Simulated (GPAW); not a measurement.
# Bi2O3 (P1) in GPAW: single point with PBE

Aim: the single point of Bi2O3 with PBE.

Program: GPAW 26.7.0. These are calculated values, not measurements. Logs are shortened: lines on timing, memory, paths and dates and some standing lists are left out, and cuts for length are marked. The log counts tension as positive stress, the text compression.

## 1. The cell of the first run

The typed cell holds 5 atoms: a = 3.854 Å, b = 3.854 Å, c = 5.927 Å, α = 90.00°, β = 90.00°, γ = 120.00°.

The cell comes from a database or a generator and needn't be the stable form of this composition.

## 2. Single point, PBE (atoms moved at random, drawn with an rms of 0.05 Å)

File run.py:

```python
from ase import Atoms
from ase.dft.bandgap import bandgap
from ase.io import write
from ase.units import GPa
from gpaw import GPAW, PW

atoms = Atoms(['Bi', 'Bi', 'O', 'O', 'O'],
              cell=[[3.8535231672, 0.0, 0.0],
                    [-1.9267615836, 3.3372489569, 0.0],
                    [0.0, 0.0, 5.9272598622]],
              scaled_positions=[[0.333987, 0.6654, 0.248558],
                                [0.669039, 0.329502, 0.760434],
                                [0.003337, 0.010019, -0.008325],
                                [0.327517, 0.658472, 0.63777],
                                [0.655842, 0.321654, 0.367805]],
              pbc=True)

calc = GPAW(mode=PW(800),
            xc='PBE',
            kpts={'size': (8, 8, 5), 'gamma': True},
            occupations={'name': 'fermi-dirac', 'width': 0.05},
            nbands=39,
            convergence={'density': 1e-05, 'energy': 1e-05},
            maxiter=150,
            txt='gpaw.txt')
atoms.calc = calc
energy = atoms.get_potential_energy()
forces = atoms.get_forces()
stress = atoms.get_stress()
calc.write('gs.gpw')
write('result.traj', atoms)
print(f'Energy: {energy:.6f} eV')
print('Forces (eV/A):')
print(forces.round(4))
print('Stress (GPa):', (stress / GPa).round(3))
print('Fermi level:', round(calc.get_fermi_level(), 4), 'eV')
print(f'Gap: {bandgap(calc)[0]:.4f} eV, direct: {bandgap(calc, direct=True)[0]:.4f} eV')
```

Potentials or basis: GPAW PAW data sets (gpaw-data 1.2.1), pw.

On the command line:

```
OMP_NUM_THREADS=1 python run.py
```

gpaw.txt:

```text
__  _  _
 | _ |_)|_||  |
 |__||  | ||/\| - 26.7.0

Input parameters:
  mode=PW(ecut=800.0),
  convergence={'density': 1e-05, 'energy': 1e-05},
  kpts=MonkhorstPack(size=(8, 8, 5), gamma=True),
  maxiter=150,
  nbands=39,
  occupations=Occupations(name='fermi-dirac', width=0.05),
  xc=XC(name='PBE')

Diagonalizing LCAO Hamiltonian
Converting LCAO to pw mode

         O   Bi

         Bi  O

       O

Atoms  # Å, Bohr magnetons
|   | symbol |         x |        y |         z |    initial magnetic moments |
|---|--------|-----------|----------|-----------|-----------------------------|
| 0 |     Bi |  0.004959 | 2.220605 |  1.473268 | ( 0.0000,  0.0000,  0.0000) |
| 1 |     Bi |  1.943285 | 1.099630 |  4.507290 | ( 0.0000,  0.0000,  0.0000) |
| 2 |      O | -0.006445 | 0.033436 | -0.049344 | ( 0.0000,  0.0000,  0.0000) |
| 3 |      O | -0.006624 | 2.197485 |  3.780229 | ( 0.0000,  0.0000,  0.0000) |
| 4 |      O |  1.907552 | 1.073439 |  2.180076 | ( 0.0000,  0.0000,  0.0000) |

Unit cell  # Å
| periodic |         x |        y |        z |  lengths |     angles |
|----------|-----------|----------|----------|----------|------------|
|      yes |  3.853523 | 0.000000 | 0.000000 | 3.853523 |  90.000000 |
|      yes | -1.926762 | 3.337249 | 0.000000 | 3.853523 |  90.000000 |
|      yes |  0.000000 | 0.000000 | 5.927260 | 5.927260 | 120.000000 |

Number of symmetries: 1
Symmetry operations  # r_c * U_cc + t_c -> r_c
|   | kind |            matrix            |
|---|------|------------------------------|
| 0 |  E   |  1, 0, 0,  0, 1, 0,  0, 0, 1 |

BZ-sampling:
  Number of BZ points: 320
  Number of IBZ points: 162

  Monkhorst-Pack size: [8, 8, 5]
  Monkhorst-Pack shift: [0.0625, 0.0625, 0.0]

K-points  # in reciprocal-cell coordinates
|     |                                coordinates |     weight |
|-----|--------------------------------------------|------------|
|   0 | (  0.00000000,   0.00000000,   0.00000000) | 0.00312500 |
|   1 | (  0.00000000,   0.00000000,   0.20000000) | 0.00625000 |
|   2 | (  0.00000000,   0.00000000,   0.40000000) | 0.00625000 |
|   3 | (  0.00000000,   0.12500000,  -0.40000000) | 0.00625000 |
|   4 | (  0.00000000,   0.12500000,  -0.20000000) | 0.00625000 |
|   5 | (  0.00000000,   0.12500000,   0.00000000) | 0.00625000 |
|   6 | (  0.00000000,   0.12500000,   0.20000000) | 0.00625000 |
|   7 | (  0.00000000,   0.12500000,   0.40000000) | 0.00625000 |
|   8 | (  0.00000000,   0.25000000,  -0.40000000) | 0.00625000 |
|   9 | (  0.00000000,   0.25000000,  -0.20000000) | 0.00625000 |
| ... |                                            |            |
| 161 | (  0.50000000,   0.50000000,   0.40000000) | 0.00625000 |

Plane wave coefficients: 3934
Cutoff: 800.0 eV

Spin-components: 1 (collinear spins)
Bands:           39
Projectors:      27
Spin-degeneracy: 2
Datatype:        complex128

Parallelization:
  kpt:    1
  domain: 1
  band:   1

Density:
  Valence electrons: 48.0
  Components: 1
  Grid points: [27 27 40]
  Charge: 0.0  # |e|

Potential:
  Grid points: [27 27 40]

species:
  Bi:
    name:    Bismuth
    Z:       83.0
    valence: 15
    core:    68
    charge:  0.0  # [|e|]
    compensation charges:
      type: gauss
      rc: 0.38  # [Å]
      lmax: 2
    cutoffs:
      filter: 2.23  # [Å]
      core: 2.33  # [Å]
    projectors
    | kind |    occ | energy [eV] | rcut [Å] |
    |------|--------|-------------|----------|
    |   6s |  2.000 |     -14.385 |    1.286 |
    |   6p |  3.000 |      -4.580 |    1.275 |
    |   5d | 10.000 |     -27.119 |    1.349 |
    |    s |        |      12.827 |    1.286 |
    |    p |        |      22.631 |    1.275 |
    |    d |        |       0.093 |    1.349 |

    Using partial waves for Bi as LCAO basis

  O:
    name:    Oxygen
    Z:       8.0
    valence: 6
    core:    2
    charge:  0.0  # [|e|]
    compensation charges:
      type: gauss
      rc: 0.21  # [Å]
      lmax: 2
    cutoffs:
      filter: 1.17  # [Å]
      core: 0.83  # [Å]
    projectors
    | kind |    occ | energy [eV] | rcut [Å] |
    |------|--------|-------------|----------|
    |   2s |  2.000 |     -23.961 |    0.688 |
    |   2p |  4.000 |      -9.029 |    0.598 |
    |    s |        |       3.251 |    0.688 |
    |    p |        |      18.182 |    0.598 |
    |    d |        |       0.000 |    0.619 |

    Using partial waves for O as LCAO basis

Reference energy: -1175819.322809  # eV

eigensolver:
  PPCG
  Converge bands: occupied
  niter=2

density mixing:
  MSR1-Mixer
  Pratt-step length: 0.05
  Maximum mixing coefficient: 0.75
  Old densities: 10
  SVD Regularization: 0.005
  Good broyden scale: 1.0
  Trust region scale: 1.0
  Backstep threshold: 4.0
  History deletion threshold: 6.0
  Fourier metric: weight=20.0, sigma=0.015

occupation numbers:
  Fermi-Dirac:
    width: 0.0500  # eV

poisson solver:
  ecut: 6400.0  # eV

xc functional:
  name: PBE with 2 nearest neighbor stencil

convergence criteria:
- Maximum integral of absolute [dens]ity change: 1e-05 electrons / valence electron
- Maximum [total energy] change in last 3 cyles: 1e-05 eV / valence electron
- Maximum integral of absolute [eigenst]ate change: 4e-08 eV^2 / valence electron
maximum number of iterations: 150

SCF iterations
|iter     | |      energy | eigst |  dens |
|---------|-|-------------|-------|-------|
|iter:   1| |  -36.250259 | +0.13 |       |
|iter:   2| |  -34.471782 | -1.64 | -0.88 |
|iter:   3| |  -30.521179 | -1.13 | -0.95 |
|iter:   4| |  -30.504025 | -3.01 | -1.52 |
|iter:   5| |  -30.508144 | -3.30 | -1.73 |
|iter:   6| |  -30.502217 | -3.90 | -2.38 |
|iter:   7| |  -30.502258 | -4.80 | -2.75 |
|iter:   8| |  -30.502291c| -5.44 | -3.16 |
|iter:   9| |  -30.502309c| -5.84 | -3.37 |
|iter:  10| |  -30.502313c| -6.88 | -4.04 |
|iter:  11| |  -30.502313c| -7.73c| -4.67 |
|iter:  12| |  -30.502313c| -8.20c| -5.34c|

Converged in 12 steps
Energy contributions relative to reference atoms: (reference = -1175819.322809)

Energy contributions:
  Kinetic:          78.530875
  Coulomb:         -73.419902
  Zero:             -2.684932
  External:          0.000000
  Xc:              -32.928354
  Entropy:          -0.000000
  Spinorbit:         0.000000
  ----------------------------
  Free energy:     -30.502313
  Extrapolated:    -30.502313

dipole moment: (-5.442560, -8.849845, 15.191947)  # |e|*Ang

Fermi level: 8.198
Eigenvalues  # (at kpt = [0.000, 0.000, 0.000])
| band index |      eig [eV] | occ [0-2] |
|------------|---------------|-----------|
|          0 |       -15.415 |     2.000 |
|        ... |               |           |
|         16 |         3.443 |     2.000 |
|         17 |         3.519 |     2.000 |
|         18 |         4.769 |     2.000 |
|         19 |         4.801 |     2.000 |
|         20 |         5.355 |     2.000 |
|         21 |         5.397 |     2.000 |
[... 8 lines left out ...]
|         30 |        16.681 |     0.000 |
|         31 |        18.271 |     0.000 |
|        ... |               |           |
|         38 |        23.572 |     0.000 |

Gap: 1.260 eV
Transition (v -> c):
  (s=0, k=159, n=23, [0.50, 0.50, 0.00]) -> (s=0, k=161, n=24, [0.50, 0.50, 0.40])
Direct/indirect transitions are different
Direct gap: 1.689 eV
Transition at: (s=0, k=161, n=23, [0.50, 0.50, 0.40])

Forces  # eV/Ang
|        x |        y |        z |
|----------|----------|----------|
| -0.04138 | -0.16013 | -0.19442 |  # Bi   0
| -0.06043 | -0.08843 |  0.27956 |  # Bi   1
| -0.06158 | -0.19510 |  0.26247 |  # O    2
|  0.04590 |  0.17148 | -0.37116 |  # O    3
|  0.11744 |  0.27217 |  0.02361 |  # O    4

Stress tensor  # eV/Ang^3
|         x |         y |         z |
|-----------|-----------|-----------|
| -0.028139 |  0.000600 |  0.000332 |
|  0.000600 | -0.030834 | -0.000568 |
|  0.000332 | -0.000568 | -0.026202 |

# Writing to gs.gpw (mode='')
```

Run time: 9.7 min. Hardware: 1 thread of Intel Xeon Platinum 8488C (Sapphire Rapids), shared host; peak memory 0.72 GiB.

What came out:

| Item | Value |
| --- | --- |
| Free energy | -30.5023 eV |
| Pressure | 4.5 GPa |
| Largest force | 0.411 eV/Å |
| Band gap on the k mesh | 1.26 eV, indirect (least direct gap 1.69 eV) |

Forces on the atoms (eV/Å):
```
Bi  -0.041 -0.160 -0.194
Bi  -0.060 -0.088  0.280
O   -0.062 -0.195  0.262
O    0.046  0.171 -0.371
O    0.117  0.272  0.024
```

Caveat: spin-orbit coupling is left out, which as a rule narrows the gap of such compounds by several tenths of an eV; an odd mesh through Γ misses points on the zone boundary, where band edges often lie.
